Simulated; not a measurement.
**Na2Te: do energies and stresses tell the same story?**

These are results of an electronic-structure code, DFT PBE, scalar-relativistic, plane waves, PAW, not measurements.

Settings: cutoff 420 eV, Γ-centred mesh 6×6×6 on the computed 3-atom cell, Gaussian smearing of 0.02 eV; no spin polarisation.

Relaxed cell: Fm-3m, a = 7.332 Å, b = 7.332 Å, c = 7.332 Å, α = 90.00°, β = 90.00°, γ = 90.00°, 3 atoms in the primitive cell. Whether it is the stable form of this composition wasn't checked.

Energies at zero smearing and pressures from the stress tensor, at volumes with shape and atoms relaxed:
| V (Å³/atom) | E − E(first) (meV/atom) | P (GPa) |
| --- | --- | --- |
| 28.901 | 0.00 | 3.217 |
| 29.886 | -16.60 | 2.209 |
| 30.872 | -27.48 | 1.352 |
| 31.857 | -33.49 | 0.622 |
| 32.842 | -35.35 | 0.000 |
| 33.828 | -33.68 | -0.531 |
| 34.813 | -28.98 | -0.984 |
| 36.126 | -18.77 | -1.488 |

Q: Check P = −dE/dV between neighbouring volumes, and get the bulk modulus from the pressures alone.

A: With 1 eV/Å³ = 160.2 GPa:
```json
{"middle V (Å³/atom)": "29.394", "−ΔE/ΔV (GPa)": "2.699", "mean P (GPa)": "2.713"}
{"middle V (Å³/atom)": "30.379", "−ΔE/ΔV (GPa)": "1.769", "mean P (GPa)": "1.780"}
{"middle V (Å³/atom)": "31.364", "−ΔE/ΔV (GPa)": "0.978", "mean P (GPa)": "0.987"}
{"middle V (Å³/atom)": "32.350", "−ΔE/ΔV (GPa)": "0.303", "mean P (GPa)": "0.311"}
{"middle V (Å³/atom)": "33.335", "−ΔE/ΔV (GPa)": "-0.272", "mean P (GPa)": "-0.265"}
{"middle V (Å³/atom)": "34.320", "−ΔE/ΔV (GPa)": "-0.764", "mean P (GPa)": "-0.758"}
{"middle V (Å³/atom)": "35.470", "−ΔE/ΔV (GPa)": "-1.245", "mean P (GPa)": "-1.236"}
```

The two differ by 0.014 GPa at most. The mean of two end pressures misses the average over a step by about ΔV² P″/12, up to 0.013 GPa here; with that taken off 0.001 GPa remains. Around V = 32.842 Å³/atom, the two neighbours give B = −V ΔP/ΔV = 32.842 × 1.153 / 1.971 = 19.2 GPa, against B0 = 19.1 GPa from the Birch–Murnaghan fit of the energies.

Wall time of the runs with 3 atoms in the input, where recorded: PBE single point (8 runs), 1.5 to 19 s each; PBE cell relaxation, 7.4 s. They ran on one thread of Arm Neoverse V2. Launch command: `dft run input.yaml --threads 1 --pin off --max-ram 2560MiB --backend cpu --events-out ev --progress --plain --runs-dir out`. This isn't a like-for-like benchmark. The hosts were shared, so the times are rough. The program was a development build.
